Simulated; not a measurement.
Method: DFT PBE, scalar-relativistic, plane waves, PAW. Settings: cutoff 420 eV, Γ-centred meshes spaced at most about 0.3 Å⁻¹, and about 0.25 Å⁻¹ or finer for metals (2π included), Gaussian smearing. No spin polarisation.

All energies are static (0 K, no zero-point motion).

Compare these two cells of Sc2Al, each relaxed at this level.

A.

```xyz
3
Lattice="1.6387 0.9461 7.1718 -1.6387 0.9461 7.1718 0.0000 -1.8922 7.1718" Properties=species:S:1:pos:R:3 pbc="T T T"
Sc    0.0000    0.0000   16.5933
Sc    0.0000    0.0000    4.9220
Al    0.0000    0.0000    0.0000
```

B.

```xyz
6
Lattice="4.8987 0.0000 0.0000 -2.4493 4.2424 0.0000 0.0000 0.0000 6.1598" Properties=species:S:1:pos:R:3 pbc="T T T"
Sc    0.0000    0.0000    0.0000
Sc    0.0000    0.0000    3.0799
Sc    0.0000    2.8282    4.6198
Sc    2.4493    1.4141    1.5399
Al    0.0000    2.8282    1.5399
Al    2.4493    1.4141    4.6198
```

Task: Which is lower in energy, and by how much?

Result: B is lower, by 195 meV/atom. A has space group R-3m (No. 166), 22.2 Å³/atom and no gap on its mesh; B has the Ni2In type, space group P6_3/mmc (No. 194), 21.3 Å³/atom and no gap. Counting all near atoms (those within 1.25 times the shortest distance at each site; a plus sign parts nearer from farther groups; a slash parts the counts of unlike sites), A has Sc 3+9, Al 6+6 and B has Sc 11/14, Al 11. The denser one is the lower, and pressure would at first widen the difference. In A, Sc has 3 Al at 2.94 Å and 9 Sc at 3.27–3.28 Å; around Al lie 6 Sc at 2.94 Å and 6 Al at 3.28 Å. In B, Sc on a site of symmetry -3m has 8 Sc at 3.08–3.22 Å and 6 Al at 3.22 Å; Sc on a site of symmetry -6m2 is surrounded by 3 Al at 2.83 Å, 2 Al at 3.08 Å and 6 Sc at 3.22 Å; Al has 3 Sc at 2.83 Å and 8 Sc at 3.08–3.22 Å. Origin: A, invented; B, reached from a Materials Project cell. Shaken at random and relaxed again, B came back. Checks on B: no imaginary mode on a 2×2×1 q mesh.

Cells without such a test can be saddle points.
